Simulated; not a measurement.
Li3In2 at several levels of theory

One geometry, relaxed with PBE, and single points on it; plane waves with PAW potentials, scalar-relativistic unless the row names spin-orbit coupling. No spin polarisation. Meshes are on the primitive cell of 5 atoms. Gaps are the least over mesh and band path; pressure is positive in compression. Smearing is Gaussian, 0.10 eV.

```yaml
crystal:
  lattice:
    - [2.38436, 1.37661, 4.88733]
    - [-2.38436, 1.37661, 4.88733]
    - [0.00000, -2.75323, 4.88733]
  atoms:
    - { symbol: Li, position: [0.00000, 0.00000, 0.00000] }
    - { symbol: Li, position: [0.40438, 0.40438, 0.40438] }
    - { symbol: Li, position: [0.59562, 0.59562, 0.59562] }
    - { symbol: In, position: [0.79156, 0.79156, 0.79156] }
    - { symbol: In, position: [0.20844, 0.20844, 0.20844] }
```

```
level cutoff (eV) k mesh gap (eV) pressure (GPa) rough cost with bands (core-min)
  PBE          420   9×9×9         0             0.0                               2.3
```

What do r2SCAN, PBE with spin-orbit coupling, LDA give on the same cell?

```
                       level cutoff (eV) k mesh gap (eV) pressure (GPa) rough cost with bands (core-min)
                      r2SCAN          500   9×9×9         0            -0.7                                 3
PBE with spin-orbit coupling          420   9×9×9         0            -0.1                                 3
                         LDA          420   9×9×9         0            -3.2                               2.6
```

Hardware used for the timed runs behind this: one thread of Intel Xeon Platinum 8175M (Skylake/Cascade Lake). The hosts were shared with other jobs. The program was a development build.
